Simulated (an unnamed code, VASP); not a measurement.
One calculation of GaP, two programs

```
CELL_PARAMETERS angstrom
0.00000 2.71923 2.71923
2.71923 0.00000 2.71923
2.71923 2.71923 0.00000
ATOMIC_POSITIONS crystal
Ga 0.00000 0.00000 0.00000
P 0.25000 0.25000 0.25000
```

Alike in both runs: functional PBEsol; k mesh 8 × 8 × 8; occupations gaussian, width 0.02 eV; no spin polarisation.

The unnamed code relaxed the structure, and its values are those at the end. VASP's run is a single point on that final structure, the one shown.

```csv
,VASP,unnamed code
version,VASP 6.6.1,unnamed code
potentials or method,"VASP PAW PBE potentials, release 64 (Ga_d, P)","scalar-relativistic, plane waves, PAW"
plane-wave cutoff (eV),520,420
valence electrons in the cell,18,18
```

```csv
,VASP,unnamed code,unnamed code less VASP
gap on the k mesh at the Fermi level (eV),1.50,1.50,-0.002
least direct gap on the mesh (eV),1.80,1.80,-0.007
pressure (GPa),-0.1,0.0,+0.14
```

Caveats: the PAW data sets were made with another functional, which shifts forces and pressure a little (VASP). PBEsol gaps usually lie below the measured ones, often by a third to a half. A k mesh can miss the band edges.
